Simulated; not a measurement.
TiRu, DFT, PBEsol, all-electron PAW with datasets made for the crystal, scalar-relativistic, run on 1 thread of Arm Neoverse V2 on a shared host.

The geometry is COD entry 1527977, unchecked; take it as a test cell. The listed cell was then made from it by scaling, straining or moving an atom.

Command: `dft run input.yaml --threads 1 --pin off --max-ram 3072MiB --backend cpu --events-out ev --progress --plain --runs-dir out`

```yaml
crystal:
  lattice:
    - [3.0464154872, 0.0, 0.0]
    - [0.0, 3.0464154872, 0.0]
    - [0.0, 0.0, 3.0464154872]
  atoms:
    - { symbol: Ti, position: [0.5, 0.5, 0.5] }
    - { symbol: Ru, position: [0.0, 0.0, 0.0] }
kpoints:
  mp_grid: { grid: [12, 12, 12] }
scf:
  occupations: { method: fermi_dirac, width: 0.05 }
hamiltonian:
  xc: pbesol
  pseudopotentials: { kind: all_electron, datasets: crystal }
output:
  forces: true
  stress: true
  eigenvalues: true
  efg: { contact_densities: true }
```

(1) How large is the problem that the program sets up?

(2) Estimate the wall time and the peak memory.

(3) And the same cell and mesh by PAW (frozen-core files), asked for forces, stress, eigenvalues, efg, on the same hardware?

Results:

(1) 84 irreducible k-points, 389 plane waves at Γ, 13 bands.

(2) 10 s of wall time for 10 SCF iterations, with a peak of 0.52 GiB. Times on shared machines scatter by tens of per cent.

(3) 4.7 s, peak memory 0.39 GiB.
